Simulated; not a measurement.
# Two states of TlCrS2

```yaml
crystal:
  lattice:
    - [0.00000, 2.05775, 14.72131]
    - [3.56414, 0.00000, 0.00000]
    - [0.00000, -2.05776, 7.36066]
  atoms:
    - { symbol: Tl, position: [0.16670, 0.00000, 0.16670] }
    - { symbol: Tl, position: [0.66670, 0.50000, 0.16670] }
    - { symbol: S, position: [0.39000, 0.00000, 0.39000] }
    - { symbol: S, position: [0.89000, 0.50000, 0.39000] }
    - { symbol: Cr, position: [0.00000, 0.00000, 0.00000] }
    - { symbol: Cr, position: [0.50000, 0.50000, 0.00000] }
    - { symbol: S, position: [0.11000, 0.50000, 0.61000] }
    - { symbol: S, position: [0.61000, 0.00000, 0.61000] }
```

Level: r2SCAN; 500 eV; 3×5×6 Γ-centred mesh; fermi-dirac occupations (width 0.0707 eV); the program, fixed geometry.

State A: Cr5 up, Cr6 down (collinear spin). State B: Cr5 down, Cr6 down (collinear spin).

**Question.** Compare the two self-consistent states.

**Answer.** State B is lower by 9.2 meV an atom at zero smearing.

```json
{"state": "A", "free energy (meV/atom)": "9.3", "largest moment in a small sphere (μB)": "2.69", "net moment (μB/cell)": "0.00", "gap on mesh (eV)": "0.36", "pressure (GPa)": "2.2", "largest force (eV/Å)": "0.47"}
{"state": "B", "free energy (meV/atom)": "0.0", "largest moment in a small sphere (μB)": "2.77", "net moment (μB/cell)": "6.00", "gap on mesh (eV)": "0.18", "pressure (GPa)": "2.3", "largest force (eV/Å)": "0.40"}
```

Origin: a database entry at a rescaled volume. Caveats: no spin-orbit coupling, which can shift this gap by tenths of an eV; the gap is not wide against the smearing; an odd or shifted mesh can miss the band edges, so this level's true gap may be smaller.

Timing: of two timed runs behind this (inputs of 8 atoms), the shorter took 3.1 min of wall time and the longer 4.1 min, on one thread (processor not recorded). The program was a development build.
